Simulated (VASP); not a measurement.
# ZnO (P6_3mc) in VASP: notebook

The runs below take ZnO through single point, relaxation of cell and atoms, with PBEsol.

Everything below comes from runs of VASP 6.6.1. Logs are shortened: lines on timing, memory, paths and dates and some standing lists are left out, and cuts for length are marked.

**What was measured.**

“Electronic structure of alkaline earth and post-transition metal oxides”, 2009, arxiv:0908.1581 quotes, for a bulk crystal of ZnO: band gap 3.37 eV.

The results are compared with them further down.

## Step 1: The structure

Symmetry: P6_3mc, No. 186, hexagonal system. Conventional cell: a = 3.230 Å, b = 3.230 Å, c = 5.214 Å, α = 90.00°, β = 90.00°, γ = 120.00°. Around Zn (site symmetry 3m) lie 4 O at 1.97 to 1.98 Å. Around O (site symmetry 3m) lie 4 Zn at 1.97 to 1.98 Å.

## Step 2: Single point, PBEsol

The input, INCAR:

```
  PREC = Accurate
  ENCUT = 520
  EDIFF = 1E-7
  ISMEAR = 0
  SIGMA = 0.05
  LREAL = False
  LASPH = True
  NELM = 100
  ALGO = Fast
  ISIF = 2
  LWAVE = False
  LCHARG = False
  GGA = PS
  NBANDS = 26
```

The input, KPOINTS:

```
Automatic mesh
0
Gamma
  12 12 6
```

The input, POSCAR:

```
ZnO
1.0
    3.2300271139      0.0000000000      0.0000000000
   -1.6150135569      2.7972855355      0.0000000000
    0.0000000000      0.0000000000      5.2143701360
Zn O
2 2
Direct
    0.3333333333      0.6666666667      0.0015876069
    0.6666666667      0.3333333333      0.5015876069
    0.3333333333      0.6666666667      0.3805123931
    0.6666666667      0.3333333333      0.8805123931
```

Potentials or basis: VASP PAW PBE potentials, release 64 (Zn, O).

Launch:

```bash
> cat potpaw_PBE.64/Zn/POTCAR potpaw_PBE.64/O/POTCAR > POTCAR
> mpirun -np 1 vasp_std > vasp.out
```

OUTCAR:

```text
PREC = Accurate
   ENCUT = 520
   EDIFF = 1E-7
   ISMEAR = 0
   LREAL = False
   LASPH = True
   NELM = 100
   ISIF = 2
   GGA = PS

 ion  position               nearest neighbor table
   1  0.333  0.667  0.002-   4 1.97   4 1.97   4 1.97   3 1.98
   2  0.667  0.333  0.502-   3 1.97   3 1.97   3 1.97   4 1.98
   3  0.333  0.667  0.381-   2 1.97   2 1.97   2 1.97   1 1.98
   4  0.667  0.333  0.881-   1 1.97   1 1.97   1 1.97   2 1.98

  LATTYP: Found a hexagonal cell.
 ALAT       =     3.2300271139
 C/A-ratio  =     1.6143425278

  Lattice vectors:

 A1 = (   3.2300271139,   0.0000000000,   0.0000000000)
 A2 = (  -1.6150135569,   2.7972855355,   0.0000000000)
 A3 = (   0.0000000000,   0.0000000000,   5.2143701360)

Analysis of symmetry for initial positions (statically):
=====================================================================
 Subroutine PRICEL returns:
 Original cell was already a primitive cell.

 Routine SETGRP: Setting up the symmetry group for a
 hexagonal supercell.

 Subroutine GETGRP returns: Found 12 space group operations
 (whereof  6 operations were pure point group operations)
 out of a pool of 24 trial point group operations.

The static configuration has the point symmetry C_3v.
 The point group associated with its full space group is C_6v.

Analysis of symmetry for dynamics (positions and initial velocities):
=====================================================================
 Subroutine PRICEL returns:
 Original cell was already a primitive cell.

 Routine SETGRP: Setting up the symmetry group for a
 hexagonal supercell.

 Subroutine GETGRP returns: Found 12 space group operations
 (whereof  6 operations were pure point group operations)
 out of a pool of 24 trial point group operations.

The dynamic configuration has the point symmetry C_3v.
 The point group associated with its full space group is C_6v.

 Subroutine INISYM returns: Found 12 space group operations
 (whereof  6 operations are pure point group operations),
 and found     1 'primitive' translations

----------------------------------------------------------------------------------------

                                     Primitive cell

  volume of cell :      47.1134

  direct lattice vectors                    reciprocal lattice vectors
     3.230027114  0.000000000  0.000000000     0.309594924  0.178744713  0.000000000
    -1.615013557  2.797285535  0.000000000     0.000000000  0.357489426  0.000000000
     0.000000000  0.000000000  5.214370136     0.000000000  0.000000000  0.191777717

[... 90 lines left out ...]
   NSW    =      0    number of steps for IOM
   IBRION =     -1    ionic relax: 0-MD 1-quasi-New 2-CG
   NFREE  =      0    steps in history (QN), initial steepest desc. (CG)
   ISIF   =      2    stress and relaxation
   ISYM   =      2    0-nonsym 1-usesym 2-fastsym
   POTIM  = 0.5000    time-step for ionic-motion
   TEBEG  =    0.0;   TEEND  =   0.0 temperature during run
   PSTRESS=    0.0 pullay stress
   NELECT =      36.0000    total number of electrons
   NUPDOWN=      -1.0000    fix difference up-down
   EMIN   =  10.00;   EMAX   =-10.00  energy-range for DOS
   EFERMI =   0.00;   METHOD = LEGACY
   ISMEAR =     0;   SIGMA  =   0.05  broadening in eV -4-tet -1-fermi 0-gaus
   EFERMI_NEDOS =   21; number of points for ismear=-14 and -15
   IALGO  =     68    algorithm
   IMIX   =      4    mixing-type and parameters
     AMIX     =   0.40;   BMIX     =  1.00
     AMIX_MAG =   1.60;   BMIX_MAG =  1.00
  volume/ion in A,a.u.               =      11.78        79.48
  Fermi-wavevector in a.u.,A,eV,Ry     =   1.496675  2.828305 30.477525  2.240035
  Thomas-Fermi vector in A             =   2.608661
   LORBIT       =      0    0 simple, 1 ext, 2 COOP (PROOUT), +10 PAW based schemes
   GGA     = PS    functional components
   LHFCALC =     F    Hartree Fock is set to
   AEXX    =    0.0000 exact exchange contribution
   IVDW    =     0    specifies the selected vdW correction
   LEPSILON=     F    determine dielectric tensor
   LRPA    =     F    only Hartree local field effects (RPA)
 non-spin polarized calculation
 RMM-DIIS sequential band-by-band and
 Gauss-broadening in eV      SIGMA  =   0.05
  energy-cutoff  :      520.00
  volume of cell :       47.11
 maximum number of plane-waves:      1290
   NGX = 13   NGY = 13   NGZ = 19

 number of electron      36.0000022 magnetization

 Free energy of the ion-electron system (eV)
  ---------------------------------------------------
  ext. energy  EPLUGINS =         0.00000000
  ---------------------------------------------------
  free energy    TOTEN  =       -19.41063293 eV

  energy without entropy =      -19.41063293  energy(sigma->0) =      -19.41063293

 E-fermi :   1.3472     XC(G=0): -11.2412

 val. band max:        1.1469515551   @ k =   0.0000   0.0000   0.0000
 cond. band min:       1.8372822529   @ k =   0.0000   0.0000   0.0000
 fundamental gap:      0.6903306978
 Fermi energy:         1.3471871492

 k-point     1 :       0.0000    0.0000    0.0000
  band No.  band energies     occupation
      1     -16.9831      2.00000
      2     -16.2278      2.00000
      3      -4.6636      2.00000
      4      -4.6219      2.00000
      5      -4.6219      2.00000
      6      -4.5787      2.00000
[... 685 lines left out ...]
     25      14.5106      0.00000
     26      15.1305      0.00000

 [... further k-points ...]

------------------------ aborting loop because EDIFF is reached ----------------------------------------

  FORCE on cell =-STRESS in cart. coord.  units (eV):
  Direction    XX          YY          ZZ          XY          YZ          ZX
  --------------------------------------------------------------------------------------
  -------------------------------------------------------------------------------------
  Total        0.2957939      0.2957939      0.2976754      0.0000000     -0.0000000      0.0000000
  in kB       10.0590041     10.0590041     10.1229887      0.0000000     -0.0000000      0.0000000
  external PRESSURE =      10.0803323 kB  Pullay stress =       0.0000000 kB

 VOLUME and BASIS-vectors are now :
 -----------------------------------------------------------------------------
  energy-cutoff  :      520.00
  volume of cell :       47.11
      direct lattice vectors                 reciprocal lattice vectors
     3.230027114  0.000000000  0.000000000     0.309594924  0.178744713  0.000000000
    -1.615013557  2.797285535  0.000000000     0.000000000  0.357489426  0.000000000
     0.000000000  0.000000000  5.214370136     0.000000000  0.000000000  0.191777717

 POSITION                                       TOTAL-FORCE (eV/Angst)
 -----------------------------------------------------------------------------------
     -0.00000      1.86486      0.00828         0.000000      0.000000      0.001395
      1.61501      0.93243      2.61546        -0.000000     -0.000000      0.001395
     -0.00000      1.86486      1.98413         0.000000     -0.000000     -0.001395
      1.61501      0.93243      4.59132        -0.000000      0.000000     -0.001395
 -----------------------------------------------------------------------------------
    total drift:                               -0.000000     -0.000000      0.002040

  FREE ENERGIE OF THE ION-ELECTRON SYSTEM (eV)
  ---------------------------------------------------
  free  energy   TOTEN  =       -19.4106329349 eV

  energy  without entropy=      -19.4106329349  energy(sigma->0) =      -19.41063293
```

Wall time 30 s (1 thread of Intel Xeon 6975P-C (Granite Rapids), shared host); peak memory 0.2 GiB.

What came out:

| Property | Result |
| --- | --- |
| Free energy | -19.4106 eV |
| Pressure | 1.0 GPa |
| Band gap on the k mesh | 0.69 eV, direct |

Caveat: the PAW data sets were made with another functional, which shifts forces and pressure a little.

(Part 1 of 2 ends here.)
